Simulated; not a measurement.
Runs of the program on NaNiO2. It takes space group C2/m (No. 12, monoclinic). The conventional cell has a = 5.330 Å, b = 2.860 Å, c = 5.590 Å, α = 90.00°, β = 110.50°, γ = 90.00°. Ni (site symmetry 2/m) is surrounded by 6 O at 1.95 to 2.17 Å. Na (site symmetry 2/m) is surrounded by 6 O at 2.29 to 2.34 Å. O (site symmetry m) is surrounded by 3 Ni at 1.95 to 2.17 Å.

```csv
task,level,k mesh,cutoff (eV),points for each segment of the path,mesh quality,gap on the mesh (eV),pressure (GPa),moment (μB),largest force (eV/Å)
band structure,LDA,6 × 6 × 3,420,14,coarse,none,-13.2,1.00,(a)
band structure,HSEsol,6 × 6 × 3,420,4,coarse,(b),-,1.00,1.61
band structure,PBEsol,6 × 6 × 3,420,14,coarse,none,(c),1.00,1.24
band structure,r2SCANh,6 × 6 × 3,500,4,coarse,1.13,-,1.00,1.26
```

Alike in all rows: potentials or basis built-in PAW; spin collinear, ferromagnetic start; cell as given; smearing fermi-dirac 0.05 eV.

Task: Fill in the values left out.

Result: (a) 1.44; (b) 1.77; (c) -6.8.

Caveats: all runs use coarse meshes; a cell with one magnetic atom can't hold antiferromagnetic order, which such compounds often take; the PAW data sets come from PBE, with cores solved anew for the run's functional, which leaves a small shift of forces and pressure; forces of over 1 eV/Å show positions far from the minimum, so gaps and moduli don't describe the material at rest; semilocal functionals often make such compounds metallic where correlation or magnetic order opens a gap, which also shifts bond lengths (some runs); the magnetic or orbital state may not be the lowest (some runs); the k mesh misses the band edges, so the gap on the mesh is wider than the one along the path (some runs).

A gap of «none» marks a metal or a gap under the smearing width.

Not every run made on this cell is shown here.

Wall times with 4 atoms in the input: PBEsol band structure, 7.8 s; LDA band structure, 9.9 s; HSEsol band structure, 2.3 min; r2SCANh band structure, 6.5 min. They ran on 2 threads of AMD EPYC 9R45 (Zen 5) or Arm Neoverse V2. Launch command: `dft run input.yaml --threads 2 --pin off --max-ram 5632MiB --backend cpu --events-out ev --progress --plain --runs-dir out`. This isn't a like-for-like benchmark. The hosts were shared with other jobs. The program was a development build.
